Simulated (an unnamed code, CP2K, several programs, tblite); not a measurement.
Energy against volume for CaYAlO₄ (I4mm) from a database structure, at fixed shape and fractional coordinates, computed by several methods (PBE and r2SCAN, where shown, with plane waves in the unnamed code); the cell shown is that of r2SCAN. With free coordinates or axes held, a curve is too stiff, and on another method's shape its minimum isn't the method's own volume. Space group I4mm (No. 107), tetragonal; a = 3.639 Å, c = 11.801 Å in the conventional setting, 11.16 Å³ an atom. Around Ca lie 9 O at 2.23–2.59 Å; around Y lie 9 O at 2.23–2.59 Å; around Al lie 6 O at 1.82–2.04 Å; around O lie 1 Al at 2.04 Å and 1 Ca at 2.23 Å and 4 Y at 2.59 Å; around O lie 1 Al at 1.94 Å and 1 Y at 2.23 Å and 4 Ca at 2.59 Å; around O lie 2 Al at 1.82 Å and 2 Y at 2.43 Å and 2 Ca at 2.53 Å. The values are computed, spin-unpolarised, and not measurements. Energies count from each curve's lowest point; fits are third-order Birch-Murnaghan.

```yaml
crystal:
  lattice:
    - [-1.81947, 1.81947, 5.90066]
    - [1.81947, -1.81947, 5.90066]
    - [1.81947, 1.81947, -5.90066]
  atoms:
    - { symbol: Ca, position: [0.64346, 0.64346, 0.00000] }
    - { symbol: Y, position: [0.35875, 0.35875, 0.00000] }
    - { symbol: Al, position: [0.00564, 0.00564, 0.00000] }
    - { symbol: O, position: [0.83266, 0.83266, 0.00000] }
    - { symbol: O, position: [0.17001, 0.17001, 0.00000] }
    - { symbol: O, position: [0.99475, 0.49475, 0.50000] }
    - { symbol: O, position: [0.49475, 0.99475, 0.50000] }
```

light PBE (260 eV, its own mesh), on the shape of the cell shown:
```tsv
V (Å³/atom)	E (meV/atom)
10.269	84.83
10.716	29.83
11.162	6.66
11.609	0.00
12.055	5.46
12.502	47.86
```
The points scatter about a smooth fit, as a low cutoff and a light mesh can make them, so no fit is quoted.

PBE/SZV (CP2K), on the shape of the cell shown:
```
V (Å³/atom)  E (meV/atom)
      9.823        365.33
     10.492        176.91
     11.162         65.57
     11.832         11.46
     12.502          0.00
```
The lowest point is an end point, so the minimum isn't bracketed.

r2SCAN, on the shape of its own relaxed cell:
```
V (Å³/atom)  E (meV/atom)
     10.492         25.58
     10.827          6.07
     11.162          0.00
     11.497          5.43
     11.832         20.73
```
V₀ = 11.16 Å³ an atom and B₀ = 183 GPa.

Task: PBE/DZVP (CP2K), on the shape of the cell shown, gives

| V (Å³/atom) | E (meV/atom) |
| --- | --- |
| 9.823 | 150.31 |
| 10.492 | 43.83 |
| 11.162 | 0.00 |
| 11.832 | 2.34 |
| 12.502 | 38.87 |

What equilibrium volume and bulk modulus follow?

Result: V₀ = 11.45 Å³ an atom and B₀ = 165 GPa.

GFN1-xTB (tblite), on the shape of the cell shown, as a cluster of 126 atoms at the zone centre:

| V (Å³/atom) | E (meV/atom) |
| --- | --- |
| 9.823 | 27.45 |
| 10.492 | 0.00 |
| 11.162 | 2.45 |
| 11.832 | 27.27 |
| 12.502 | 70.14 |

This method gives a far smaller gap than DFT in a full basis, or none.
V₀ = 10.76 Å³ an atom and B₀ = 102 GPa.

Spin-orbit coupling is left out.

Wall time of the runs, where recorded: PBE single point in the unnamed code (6 runs, 7 atoms), 0.94 to 1.4 s each on 2 threads; r2SCAN single point in the unnamed code (5 runs, 7 atoms), 14 to 15 s each on 2 threads. They ran on Arm Neoverse V2. The times give a sense of scale, and aren't a controlled comparison. The hosts were shared with other jobs. The unnamed code was a development build.
